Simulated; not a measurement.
Input and command of a calculation (plane waves; scalar-relativistic PAW potentials unless the input names others):

```yaml
crystal:
  lattice:
    - [4.8103333609, 0.0, 0.0]
    - [-2.4051666804, 4.1658708912, 0.0]
    - [0.0, 0.0, 3.9948222785]
  atoms:
    - { symbol: Ba, position: [0.0, 0.0, 0.0] }
    - { symbol: Au, position: [0.3333333333, 0.6666666667, 0.5] }
    - { symbol: Au, position: [0.6666666667, 0.3333333333, 0.5] }
basis:
  ecutwfc: "20 eV"
kpoints:
  mp_grid: { grid: [12, 12, 10] }
hamiltonian:
  xc: r2scan
scf:
  occupations: { method: gaussian, width: 0.1 }
  max_iter: 80
output:
  forces: true
  eigenvalues: true
  stress: true
```

```bash
dft run input.yaml --threads 1 --pin off --max-ram 2560MiB --backend cpu --events-out ev --progress --plain --runs-dir out
```

Problem. Will this input run?

Solution. The program refuses it, because of a cutoff far too low (basis.ecutwfc: 500 → "20 eV"). With the sound run's settings it is accepted.

Abridged log:
```
Error: inconsistent input (basis.ecutwfc, kpoints): the smallest per-k basis holds n_pw = 12 plane waves (k-point 107, counted from 0 among those solved) but the deck needs at least 25 band(s) per channel, and no run solves more bands than the smallest per-k basis has plane waves; raise basis.ecutwfc until the smallest per-k basis, which caps the automatic band count, holds at least 25 plane waves
```